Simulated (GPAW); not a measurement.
Wanted: an ASE script for a GPAW 26.7.0 run.

```
Task                      : band structure
Functional                : TASK
Potentials or basis       : GPAW PAW data sets (gpaw-data 1.2.1)
Cutoff                    : 800 eV
Basis                     : pw
k mesh                    : 6 × 6 × 6
Occupations               : fermi-dirac, width 0.05 eV
Spin                      : collinear spin, ferromagnetic start, spin-orbit coupling
Starting moments          : [1.0, 0.0, 0.0] μB
Maxiter                   : 150
Band path                 : GXWKGLUWLK,UX
Band points               : 60
spin axis theta (degrees) : 0
spin axis phi (degrees)   : 0
Soc after scf             : second variation without the xc potential
```

The structure of CeO2 lies in CeO2.cif:

```cif
data_CeO2
_cell_length_a 3.82353850
_cell_length_b 3.82353850
_cell_length_c 3.82353850
_cell_angle_alpha 60.00000000
_cell_angle_beta 60.00000000
_cell_angle_gamma 60.00000000
_space_group_name_H-M_alt 'P1'
_space_group_name_Hall 'P 1'
_space_group_IT_number 1
loop_
_space_group_symop_operation_xyz
'x,y,z'
loop_
_atom_site_label
_atom_site_type_symbol
_atom_site_symmetry_multiplicity
_atom_site_Wyckoff_symbol
_atom_site_fract_x
_atom_site_fract_y
_atom_site_fract_z
_atom_site_occupancy
Ce1 Ce 1 a 0.0000000000 0.0000000000 0.0000000000 1
O1 O 1 a 0.7500000000 0.7500000000 0.7500000000 1
O2 O 1 a 0.2500000000 0.2500000000 0.2500000000 1
```

These files were run (other wordings do the same):

run.py

```python
import numpy as np
from ase.dft.bandgap import bandgap
from ase.io import read, write
from ase.units import GPa
from gpaw import GPAW, PW
from gpaw.spinorbit import soc_eigenstates

atoms = read('CeO2.cif')
atoms.set_initial_magnetic_moments([1.0, 0.0, 0.0])

calc = GPAW(mode=PW(800),
            xc='MGGA_X_TASK+LDA_C_PW',
            kpts={'size': (6, 6, 6), 'gamma': True},
            occupations={'name': 'fermi-dirac', 'width': 0.05},
            nbands=26,
            convergence={'density': 1e-05, 'energy': 1e-05},
            maxiter=150,
            txt='gpaw.txt')
atoms.calc = calc
energy = atoms.get_potential_energy()
forces = atoms.get_forces()
stress = atoms.get_stress()
calc.write('gs.gpw')
write('result.traj', atoms)
print(f'Energy: {energy:.6f} eV')
print('Forces (eV/A):')
print(forces.round(4))
print('Stress (GPa):', (stress / GPa).round(3))
print('Moments:', calc.get_magnetic_moments().round(3))
print('Fermi level:', round(calc.get_fermi_level(), 4), 'eV')
print(f'Gap: {bandgap(calc)[0]:.4f} eV, direct: {bandgap(calc, direct=True)[0]:.4f} eV')

path = atoms.cell.bandpath('GXWKGLUWLK,UX', npoints=60, eps=1e-4)
bs_calc = calc.fixed_density(kpts=path, symmetry='off', nbands=38,
                             convergence={'bands': 'CBM+6.0', 'eigenstates': 1e-6}, txt='bands.txt')
bs = bs_calc.band_structure()
bs.write('bs.json')
print(f'Gap on the path: {bandgap(bs_calc)[0]:.4f} eV')

soc = soc_eigenstates(bs_calc, theta=0, phi=0, ignore_xc_potential=True)
np.savetxt('soc_bands.dat', soc.eigenvalues(), fmt='%.4f')
mesh = soc_eigenstates('gs.gpw', theta=0, phi=0, ignore_xc_potential=True)
np.savetxt('soc_mesh.dat', mesh.eigenvalues(), fmt='%.4f')
print('Fermi level with spin-orbit coupling:', round(mesh.fermi_level, 4), 'eV')
```

Potentials or basis: GPAW PAW data sets (gpaw-data 1.2.1), pw.

The run is started by

```sh
$ OMP_NUM_THREADS=1 python run.py
```

It gave:

* Pressure: 17.5 GPa
* Band gap on the k mesh: 2.47 eV, indirect (least direct gap 2.57 eV)
* Band gap along the path: 2.35 eV, indirect (least direct gap 2.46 eV)
* Net moment: 0.00 μB per cell

Caveat: one-centre terms of the f shell are cut off; the magnetic or orbital state may not be the lowest; spin-orbit coupling was added after a scalar SCF, so levels and gaps hold it while energy, forces, pressure and moments don't; this program's spin-orbit splittings come out too wide for heavy elements; so large a pressure means that the cell lies far from this level's equilibrium, or that cutoff or potentials fall short; the potentials were made for another functional, which shifts forces and pressure; the mesh misses the band edges, which the band path finds closer together; without U or exact exchange the f levels are misplaced, which can shift volumes.

Run time: 4.2 min on 1 thread of Arm Neoverse V2, on a shared host, peak memory 1.3 GiB.
